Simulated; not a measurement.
# CdBr2: energies, forces and stress near the listed structure

Aim: see how energy, forces, stress and gap of CdBr2 answer to further strains and shifts, swapped elements. Nothing is relaxed unless a step says so.

The COD entry's cell or inner coordinates are ideal or old and differ from later refinements, so a difference from it is no clean test against experiment.

Method: DFT PBEsol, scalar-relativistic, plane waves, PAW.

1 further run of the same task is left out (set aside as unsound or not needed).

### 1 The structure to begin with

It takes space group R-3m (No. 166, trigonal). The conventional cell has a = 3.950 Å, b = 3.950 Å, c = 18.670 Å, α = 90.00°, β = 90.00°, γ = 120.00°. Cd (site symmetry -3m) has 6 Br at 2.76 Å as nearest neighbours. Br (site symmetry 3m) is surrounded by 3 Cd at 2.76 Å.

Coordinates:

```cif
data_structure
_symmetry_space_group_name_H-M 'R-3m:H'
_symmetry_Int_Tables_number 166
_cell_length_a 3.9500
_cell_length_b 3.9500
_cell_length_c 18.6700
_cell_angle_alpha 90.000
_cell_angle_beta 90.000
_cell_angle_gamma 120.000
_cell_volume 252.27
loop_
_atom_site_label
_atom_site_type_symbol
_atom_site_symmetry_multiplicity
_atom_site_Wyckoff_symbol
_atom_site_fract_x
_atom_site_fract_y
_atom_site_fract_z
_atom_site_occupancy
Cd1 Cd 3 a 0.00000 0.00000 0.00000 1
Br1 Br 6 c 0.33333 0.66667 0.91667 1
```

The structure comes from the Crystallography Open Database.

### 2 A distortion that keeps the symmetry

The change: strain xx, yy, zz, yz, xz, xy = +2.0, +2.0, -7.0, +0.0, +0.0, +0.0 %; atoms moved by 0.25 Å root mean square, at most 0.31 Å.

Input file input.yaml:

```yaml
crystal:
  lattice:
    - [2.0137296738, 1.1626273692, 5.7852698013]
    - [-2.0137296738, 1.1626273692, 5.7852698013]
    - [0.0, -2.3252547386, 5.7852698013]
  atoms:
    - { symbol: Cd, position: [0.0, 0.0, 0.0] }
    - { symbol: Br, position: [0.2336000867, 0.2336000867, 0.2336000867] }
    - { symbol: Br, position: [0.7663999133, 0.7663999133, 0.7663999133] }
basis:
  ecutwfc: 420
kpoints:
  mp_grid: { grid: [9, 9, 9] }
hamiltonian:
  xc: pbesol
scf:
  occupations: { method: gaussian, width: 0.02 }
output:
  forces: true
  stress: true
  eigenvalues: true
```

On the command line:

```console
dft run input.yaml --threads 1 --pin off --max-ram 1331MiB --backend cpu --events-out ev --progress --plain --runs-dir out
```

The program printed:

```text
Warning: RAYON_NUM_THREADS=1 ignored (pool sized by the plan → 1); use --threads N
basis.fft_grid_basis auto: the FFT boxes are laid along the combinations [[1, 0, -1], [0, 1, -1], [0, 0, 1]] of the cell's own vectors, 4.027, 4.027 and 6.235 Å long. The dense box has 27×27×45 points. Along the cell's own vectors, as sized, it would have 45×45×45, 2.78 times as many. Of the 12 symmetry operations that the crystal satisfies within crystal.symmetry.tolerance (time reversal apart; of a slab, those that keep its plane) the dense box along the cell's own vectors carries 12, and the one as laid loses 8 of those. basis.fft_grid_basis: typed keeps the cell's own vectors: state it where this run's energies or levels are differenced outside the engine with another run's, or held beside a run that keeps those vectors.
Engine: dft, x86_64-unknown-linux-gnu
Pseudopotentials: kind: paw
Pseudopotential: Cd, paw, valence charge 20, recommended cutoff 420 eV (normal), Cd.paw
Pseudopotential: Br, paw, valence charge 7, recommended cutoff 420 eV (normal), Br.paw
Functional definition: PBEsol
  exchange = pbesol_x
  correlation = pbesol_c
Crystal: 3 atoms, lattice volume = 81.267 Å³
Basis set: ecut = 420 eV, 1585 PW (Γ), FFT grids on a1−a3, a2−a3, a3, exchange–correlation on 54×54×90 points (8 copies of the dense FFT grid, shifted against one another)
Bands: 21, of which v1, the nominal top of the filled ones, is band 17 counted from 1 (16 counted from 0)
Symmetry: 12 space group operations
Space group: R-3m (ITA 166), of the structure as read, at distance tolerance 4.3e-5 Å
k-points: 85 of 729
Non-local potential: Cd, projectors of the file, l = 0: 3, l = 1: 2, l = 2: 2, l = 3: 1
Non-local potential: Br, projectors of the file, l = 0: 2, l = 1: 2, l = 2: 2
PAW form: soft (Blöchl's): semilocal exchange-correlation on the pseudo side does not see the compensation charge
PAW frozen core: Cd, regenerated for the run's functional, and the local potential with it (the file was generated under x = pbe(κ = 0.804, μ = 0.2195149727645171), c = pbe(β = 0.06672455060314922))
PAW frozen core: Br, regenerated for the run's functional, and the local potential with it (the file was generated under x = pbe(κ = 0.804, μ = 0.2195149727645171), c = pbe(β = 0.06672455060314922))
PAW one-centre angular grid: Cd, 590 points (default); XC on 64 Gauss nodes
PAW one-centre angular grid: Br, 110 points (default); XC on 64 Gauss nodes
Initial density: superposition of atomic densities (neutral atoms: chi_scale 0, normalization atom), corrected by the library's trained network
Initial wavefunctions: pseudopotential atomic-orbital guess
Functional: x = pbesol(κ = 0.804, μ = 0.12345679012345678), c = pbesol(β = 0.046)
SCF iter   1: F=—  HF=-13659.150680 eV  |F-HF|=—  |Δ(HF+E_count)|=         —  Δρ=3.64e-3  dr2=1.45e-2  ethr=1.77e-3  ⟨swp⟩=6.5  Hψ=8633  notcnv=0
preconditioner: auto → Resta (q_TF=auto, 2.359 Å⁻¹)  ε∞=4.3  [insulator: Δε(μ)=1.642 eV  Ē_g=11.479 eV  σ=0.020 eV  W_gap=1.00  n_scr=22 (ndim 8)  ℏωp=21.0 eV  f_vac=0.035  D(μ)=0.00/eV (n_scr^D=0)  ε∞_Penn≈4.3]
SCF iter   2: F=—  HF=-13659.148187 eV  |F-HF|=—  |Δ(HF+E_count)|=   2.49e-3  Δρ=1.56e-3  dr2=2.88e-3  ethr=4.27e-5  ⟨swp⟩=2.1  Hψ=3735  notcnv=0
SCF iter   3: F=—  HF=-13659.147807 eV  |F-HF|=—  |Δ(HF+E_count)|=   3.80e-4  Δρ=4.36e-4  dr2=1.29e-4  ethr=8.47e-6  ⟨swp⟩=2.1  Hψ=2347  notcnv=0
SCF iter   4: F=—  HF=-13659.147841 eV  |F-HF|=—  |Δ(HF+E_count)|=   3.44e-5  Δρ=1.72e-4  dr2=1.85e-5  ethr=3.78e-7  ⟨swp⟩=3.0  Hψ=3649  notcnv=0
SCF iter   5: F=—  HF=-13659.147845 eV  |F-HF|=—  |Δ(HF+E_count)|=   3.30e-6  Δρ=2.78e-5  dr2=8.02e-7  ethr=5.43e-8  ⟨swp⟩=3.0  Hψ=3435  notcnv=0
SCF iter   6: F=-13659.147845 eV  HF=-13659.147845 eV  |F-HF|=1.71e-9  |Δ(HF+E_count)|=   7.60e-7  Δρ=8.26e-6  dr2=8.96e-8  ethr=2.94e-10  ⟨swp⟩=6.5  Hψ=8490  notcnv=0
SCF 1 converged in 6 iterations: F = -13659.147845 eV  dr2 = 8.96e-8
SCF converged after 6 iterations
Free energy (F): -13659.147845 eV
Harris-Foulkes:  -13659.147845 eV  (|F-HF|=1.71e-9)
Internal energy: -13659.147845 eV  (E = F + TS)
E sigma→0 (E₀):  -13659.147845 eV
Fermi energy:    6.174630 eV
--- Per-component energies (eV) ---
  E_band       = -542.854331
  E_kinetic    = 768.907805
  E_local      = -4654.576228  (includes V_loc(G=0)·N_el)
  E_nonlocal   = 179.291112
  E_hartree    = 2077.601435
  E_xc         = -696.068408
  E_vxc        = -425.615262  (∫ρ·V_xc dr)
  E_paw        = -8421.573873  (= ΣΔE_a)
  E_vpaw       = -566.072953  (= ΣTr[D̂ρ^β])
  E_aug_tail   = 0.000012  (compensation charges beyond the density's cutoff)
  E_ewald      = -2913.256200
  E_core_change = 0.526500  (= ΣΔE_core)
  E_smearing   = -0.000000  (= −TS)
  E_closure    = -0.000000  (closes the sum)
  Σ components = -13659.147845   (vs F -13659.147845, Δ=0.00e0)
--- Forces (eV/Å), atoms counted from 1 ---
  atom   1  Cd     0.00000000     0.00000000    -0.00000000
  atom   2  Br     0.00000000    -0.00000000     1.56156894
  atom   3  Br     0.00000000     0.00000000    -1.56156894
  max |Σ_I F_I| component: 2.78e-17 eV/Å
--- Stress (GPa, compression-positive) ---
       -2.588830       0.000000       0.000000
        0.000000      -2.588830      -0.000000
        0.000000      -0.000000      -2.371309
  P = ⅓ Tr σ = -2.5163 GPa (-25.163 kbar)
--- Band table (eV; the first three rows and the last of 85) ---
  k-point 0: bands = ["-95.7739", "-56.8822", "-56.8822", "-56.8717", "-8.9953", "-7.9622", "-1.9642", "-1.9642", "-1.9112", "-1.7685", "-1.7685", "1.2171", "4.4246", "4.4246", "4.7930", "4.7930", "4.9417", "7.0135", "10.3537", "12.6231", "12.6231"]
  k-point 1: bands = ["-95.7739", "-56.8822", "-56.8822", "-56.8717", "-8.9396", "-7.9708", "-1.9509", "-1.9474", "-1.8876", "-1.7737", "-1.7683", "1.3204", "3.8577", "4.2609", "4.3493", "4.7388", "5.1550", "7.5875", "10.6627", "12.0841", "12.7626"]
  k-point 2: bands = ["-95.7739", "-56.8824", "-56.8822", "-56.8717", "-8.7886", "-7.9969", "-1.9292", "-1.9267", "-1.8182", "-1.7852", "-1.7571", "1.6277", "3.0475", "3.4045", "4.1876", "4.5814", "5.0829", "8.3814", "11.2119", "11.6854", "13.0878"]
  k-point 84: bands = ["-95.7739", "-56.8822", "-56.8822", "-56.8717", "-8.7392", "-8.2289", "-1.9571", "-1.9428", "-1.8461", "-1.7749", "-1.7676", "1.9760", "3.0509", "4.0256", "4.1484", "4.8316", "5.0606", "9.0117", "10.7527", "12.7270", "13.3031"]
```

Run time: 13 s. Hardware: 1 thread of an x86-64 CPU, shared host; peak memory 0.43 GiB.

### 3 Variant: mp_grid.shift [0.5, 0.5, 0.5], occupations.width 0.2

input.yaml: that of step 2 with these lines changed.

```diff
@@ -12,3 +12,3 @@
 kpoints:
-  mp_grid: { grid: [9, 9, 9] }
+  mp_grid: { grid: [9, 9, 9], shift: [0.5, 0.5, 0.5] }
 hamiltonian:
@@ -16,6 +16,6 @@
 scf:
-  occupations: { method: gaussian, width: 0.02 }
+  occupations: { method: gaussian, width: 0.2 }
 output:
   forces: true
+  eigenvalues: true
   stress: true
-  eigenvalues: true
```

On the command line:

```console
dft run input.yaml --threads 1 --pin off --max-ram 1331MiB --backend cpu --events-out ev --progress --plain --runs-dir out
```

The program printed:

```text
Warning: RAYON_NUM_THREADS=1 ignored (pool sized by the plan → 1); use --threads N
basis.fft_grid_basis auto: the FFT boxes are laid along the combinations [[1, 0, -1], [0, 1, -1], [0, 0, 1]] of the cell's own vectors, 4.027, 4.027 and 6.235 Å long. The dense box has 27×27×45 points. Along the cell's own vectors, as sized, it would have 45×45×45, 2.78 times as many. Of the 12 symmetry operations that the crystal satisfies within crystal.symmetry.tolerance (time reversal apart; of a slab, those that keep its plane) the dense box along the cell's own vectors carries 12, and the one as laid loses 8 of those. basis.fft_grid_basis: typed keeps the cell's own vectors: state it where this run's energies or levels are differenced outside the engine with another run's, or held beside a run that keeps those vectors.
[... 7 set-up lines as earlier in the session ...]
Crystal: 3 atoms, lattice volume = 81.267 Å³
Basis set: ecut = 420 eV, 1585 PW (Γ), FFT grids on a1−a3, a2−a3, a3, exchange–correlation on 54×54×90 points (8 copies of the dense FFT grid, shifted against one another)
Bands: 21, of which v1, the nominal top of the filled ones, is band 17 counted from 1 (16 counted from 0)
[... 2 set-up lines as earlier in the session ...]
k-points: 85 of 729
[... 10 set-up lines as earlier in the session ...]
SCF iter   1: F=—  HF=-13659.150778 eV  |F-HF|=—  |Δ(HF+E_count)|=         —  Δρ=3.64e-3  dr2=1.46e-2  ethr=1.77e-3  ⟨swp⟩=5.5  Hψ=7936  notcnv=0
preconditioner: auto → Resta (q_TF=auto, 2.359 Å⁻¹)  ε∞=4.3  [insulator: Δε(μ)=1.734 eV  Ē_g=11.479 eV  σ=0.200 eV  W_gap=1.00  n_scr=22 (ndim 8)  ℏωp=21.0 eV  f_vac=0.035  D(μ)=0.00/eV (n_scr^D=0)  ε∞_Penn≈4.3]
SCF iter   2: F=—  HF=-13659.148193 eV  |F-HF|=—  |Δ(HF+E_count)|=   2.59e-3  Δρ=1.55e-3  dr2=2.86e-3  ethr=4.30e-5  ⟨swp⟩=2.2  Hψ=3348  notcnv=0
SCF iter   3: F=—  HF=-13659.147812 eV  |F-HF|=—  |Δ(HF+E_count)|=   3.81e-4  Δρ=4.50e-4  dr2=1.36e-4  ethr=8.43e-6  ⟨swp⟩=2.0  Hψ=2278  notcnv=0
SCF iter   4: F=—  HF=-13659.147839 eV  |F-HF|=—  |Δ(HF+E_count)|=   2.69e-5  Δρ=1.73e-4  dr2=1.92e-5  ethr=3.99e-7  ⟨swp⟩=3.0  Hψ=3641  notcnv=0
SCF iter   5: F=—  HF=-13659.147844 eV  |F-HF|=—  |Δ(HF+E_count)|=   5.17e-6  Δρ=2.88e-5  dr2=8.12e-7  ethr=5.65e-8  ⟨swp⟩=2.8  Hψ=2967  notcnv=0
SCF iter   6: F=-13659.147845 eV  HF=-13659.147845 eV  |F-HF|=2.85e-9  |Δ(HF+E_count)|=   8.30e-7  Δρ=7.75e-6  dr2=7.94e-8  ethr=2.94e-10  ⟨swp⟩=7.0  Hψ=9038  notcnv=0
SCF 1 converged in 6 iterations: F = -13659.147845 eV  dr2 = 7.94e-8
SCF converged after 6 iterations
Free energy (F): -13659.147845 eV
Harris-Foulkes:  -13659.147845 eV  (|F-HF|=2.85e-9)
Internal energy: -13659.147845 eV  (E = F + TS)
E sigma→0 (E₀):  -13659.147845 eV
Fermi energy:    6.233847 eV
--- Per-component energies (eV) ---
  E_band       = -542.852906
  E_kinetic    = 768.907648
  E_local      = -4654.573836  (includes V_loc(G=0)·N_el)
  E_nonlocal   = 179.290325
  E_hartree    = 2077.599528
  E_xc         = -696.068418
  E_vxc        = -425.615297  (∫ρ·V_xc dr)
  E_paw        = -8421.573406  (= ΣΔE_a)
  E_vpaw       = -566.072586  (= ΣTr[D̂ρ^β])
  E_aug_tail   = 0.000012  (compensation charges beyond the density's cutoff)
  E_ewald      = -2913.256200
  E_core_change = 0.526500  (= ΣΔE_core)
  E_smearing   = -0.000000  (= −TS)
  E_closure    = -0.000000  (closes the sum)
  Σ components = -13659.147845   (vs F -13659.147845, Δ=0.00e0)
--- Forces (eV/Å), atoms counted from 1 ---
  atom   1  Cd    -0.00000000     0.00000000    -0.00000000
  atom   2  Br    -0.00000000    -0.00000000     1.56156322
  atom   3  Br     0.00000000     0.00000000    -1.56156322
  max |Σ_I F_I| component: 9.25e-18 eV/Å
--- Stress (GPa, compression-positive) ---
       -2.588917       0.000000       0.000000
        0.000000      -2.588917      -0.000000
        0.000000      -0.000000      -2.371385
  P = ⅓ Tr σ = -2.5164 GPa (-25.164 kbar)
--- Band table (eV; the first three rows and the last of 85) ---
  k-point 0: bands = ["-95.7738", "-56.8821", "-56.8821", "-56.8716", "-8.9904", "-7.9693", "-1.9640", "-1.9640", "-1.9095", "-1.7684", "-1.7684", "1.2336", "4.4101", "4.4101", "4.8069", "4.8069", "4.8713", "7.0895", "10.3591", "12.6384", "12.6384"]
  k-point 1: bands = ["-95.7738", "-56.8821", "-56.8821", "-56.8716", "-8.9291", "-7.9853", "-1.9510", "-1.9503", "-1.8821", "-1.7735", "-1.7685", "1.3544", "3.7824", "4.3318", "4.3508", "4.7338", "5.0574", "7.6994", "10.6752", "12.1731", "12.7612"]
  k-point 2: bands = ["-95.7738", "-56.8823", "-56.8821", "-56.8716", "-8.7761", "-8.0124", "-1.9388", "-1.9260", "-1.8135", "-1.7865", "-1.7574", "1.6451", "3.0207", "3.5053", "4.2007", "4.5630", "4.9625", "8.4407", "11.2881", "11.7926", "13.1000"]
  k-point 84: bands = ["-95.7738", "-56.8821", "-56.8821", "-56.8716", "-8.7746", "-8.2535", "-1.9569", "-1.9569", "-1.8609", "-1.7672", "-1.7672", "2.1757", "2.9870", "4.1352", "4.1352", "5.0581", "5.0581", "9.1838", "10.2710", "13.1540", "13.3121"]
```

Run time: 13 s. Hardware: 1 thread of an x86-64 CPU, shared host; peak memory 0.42 GiB.

```csv
run,ending,energy change,pressure (GPa),gap (eV),force (eV/Å),cycles,time
step 2,converged,0,-2.5,1.68,1.56,6,13 s
variant,converged,0.0 meV/atom (σ→0),-2.5,1.77,1.56,6,13 s
```

Changing the k-point mesh and smearing moves the energy by 0.0 meV/atom (σ→0 values), and the gap on the mesh goes from 1.68 to 1.77 eV. A gap read on a mesh depends on which points the mesh holds, and a coarse mesh shifts the density too.

### 4 Substitution of an element, cell strained: Br → Cl, first probe

Against the listed cell: Cl takes all sites of Br, and lengths are scaled by 0.944 as a first guess of the size; strain xx, yy, zz, yz, xz, xy = +3.4, +3.4, +3.4, +0.0, +0.0, +0.0 %.

Input file input.yaml:

```yaml
crystal:
  lattice:
    - [1.9280431911, 1.1131562554, 6.0753668286]
    - [-1.9280431911, 1.1131562554, 6.0753668286]
    - [0.0, -2.2263125109, 6.0753668286]
  atoms:
    - { symbol: Cd, position: [0.0, 0.0, 0.0] }
    - { symbol: Cl, position: [0.25, 0.25, 0.25] }
    - { symbol: Cl, position: [0.75, 0.75, 0.75] }
basis:
  ecutwfc: 420
kpoints:
  mp_grid: { grid: [6, 6, 6] }
hamiltonian:
  xc: pbesol
scf:
  occupations: { method: gaussian, width: 0.1 }
output:
  forces: true
  stress: true
  eigenvalues: true
```

On the command line:

```console
dft run input.yaml --threads 1 --pin off --max-ram 1331MiB --backend cpu --events-out ev --progress --plain --runs-dir out
```

The program printed:

```text
[... 33 lines left out ...]
SCF 1 converged in 7 iterations: F = -10308.865867 eV  dr2 = 3.42e-9
SCF converged after 7 iterations
Free energy (F): -10308.865867 eV
Harris-Foulkes:  -10308.865867 eV  (|F-HF|=4.03e-9)
Internal energy: -10308.865867 eV  (E = F + TS)
E sigma→0 (E₀):  -10308.865867 eV
Fermi energy:    4.836880 eV
--- Per-component energies (eV) ---
  E_band       = -586.510925
  E_kinetic    = 823.391596
  E_local      = -5116.557080  (includes V_loc(G=0)·N_el)
  E_nonlocal   = 96.453915
  E_hartree    = 2303.916555
  E_xc         = -384.955434
  E_vxc        = -460.509901  (∫ρ·V_xc dr)
  E_paw        = -5299.182264  (= ΣΔE_a)
  E_vpaw       = -537.125859  (= ΣTr[D̂ρ^β])
  E_aug_tail   = 0.000200  (compensation charges beyond the density's cutoff)
  E_ewald      = -2732.432179
  E_core_change = 0.498824  (= ΣΔE_core)
  E_smearing   = -0.000000  (= −TS)
  E_closure    = 0.000000  (closes the sum)
  Σ components = -10308.865867   (vs F -10308.865867, Δ=0.00e0)
--- Forces (eV/Å), atoms counted from 1 ---
  atom   1  Cd     0.00000000     0.00000000    -0.00000000
  atom   2  Cl     0.00000000    -0.00000000     0.63648146
  atom   3  Cl     0.00000000     0.00000000    -0.63648146
  max |Σ_I F_I| component: 1.11e-16 eV/Å
--- Stress (GPa, compression-positive) ---
       -2.898209       0.000000      -0.000000
        0.000000      -2.898209       0.000000
       -0.000000       0.000000      -3.537416
  P = ⅓ Tr σ = -3.1113 GPa (-31.113 kbar)
--- Band table (eV; the first three rows and the last of 32) ---
  k-point 0: bands = ["-96.7982", "-57.9121", "-57.9121", "-57.9060", "-10.2648", "-9.6654", "-3.1799", "-3.1799", "-3.0560", "-2.8331", "-2.8331", "0.2282", "2.7524", "2.7524", "2.9866", "3.1167", "3.1167", "6.4373", "9.3729", "12.3252", "12.3252"]
  k-point 1: bands = ["-96.7982", "-57.9124", "-57.9122", "-57.9060", "-10.1536", "-9.6631", "-3.1355", "-3.1230", "-2.9844", "-2.8543", "-2.8332", "0.2972", "2.0671", "2.4883", "2.5807", "3.0463", "3.0589", "7.2186", "10.1770", "11.2868", "12.6368"]
  k-point 2: bands = ["-96.7982", "-57.9130", "-57.9123", "-57.9059", "-9.9110", "-9.6634", "-3.0919", "-3.0619", "-2.8878", "-2.8006", "-2.7773", "0.3289", "1.2168", "1.7608", "2.2137", "2.8557", "2.9833", "7.9214", "10.3678", "11.8638", "12.9533"]
  k-point 31: bands = ["-96.7982", "-57.9121", "-57.9121", "-57.9060", "-10.1185", "-9.8388", "-3.1777", "-3.1777", "-3.0189", "-2.8328", "-2.8328", "0.7362", "1.9677", "2.6460", "2.6460", "3.2181", "3.2181", "7.4734", "9.3091", "12.5709", "12.5709"]
```

Wall time 6.3 s (1 thread of an x86-64 CPU, shared host); peak memory 0.37 GiB.

(Part 1 of 2 ends here.)
